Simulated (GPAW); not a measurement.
Runs of GPAW 26.7.0 on WC. The structure is cubic, space group Fm-3m (No. 225). The conventional cell has a = 4.385 Å, b = 4.385 Å, c = 4.385 Å, α = 90.00°, β = 90.00°, γ = 90.00°. Around W (site symmetry m-3m) lie 6 C at 2.19 Å. C (site symmetry m-3m) is surrounded by 6 W at 2.19 Å. Measurements of this composition are mostly on another form, of space group No. 187.

| task | level | potentials or basis | spin | cell | k mesh | band path | band points | spin axis theta (degrees) | spin axis phi (degrees) | soc after scf | pressure (GPa) | V0 of scaled cells (Å³/atom) | B0 (GPa) |
| --- | --- | --- | --- | --- | --- | --- | --- | --- | --- | --- | --- | --- | --- |
| equation of state | PBEsol | PAW data sets generated in the run's folder for this functional, pw | off | as given | 10 × 10 × 10 | - | - | - | - | - | - | (b) | 391 |
| equation of state | LDA | the program's PAW data sets (release 1.2.1) made for this functional, pw | off | as given | 10 × 10 × 10 | - | - | - | - | - | - | (a) | 407 |
| band structure | PBEsol | PAW data sets generated in the run's folder for this functional, pw | SOC, no magnetisation | as given | 7 × 7 × 7 | GXWKGLUWLK,UX | 100 | 0 | 0 | second variation | -10.9 | - | - |
| relaxation of cell and atoms | PBEsol | PAW data sets generated in the run's folder for this functional, pw | off | relaxed | 7 × 7 × 7 | - | - | - | - | - | 0.2 | - | - |

Alike in all rows: cutoff (eV) 800; smearing fermi-dirac 0.05 eV.

Q: Estimate the missing entries.

A: (a) 10.05; (b) 10.24.

Caveats: spin-orbit coupling was added after a scalar SCF, so levels and gaps hold it while energy, forces, pressure and moments don't (some runs); the real-space grid changes only in steps as the cell moves (some runs).

Not every run made on this cell is shown here.

Wall times with 2 atoms in the input: PBEsol cell relaxation, 34 s; PBEsol band structure, 44 s; PBEsol equation of state, 2.8 min; LDA equation of state, 2.9 min. They ran on one thread of Arm Neoverse V1 or Intel Xeon Platinum 8259CL (Skylake/Cascade Lake). The times give a sense of scale, and aren't a controlled comparison. The hosts were shared with other jobs.
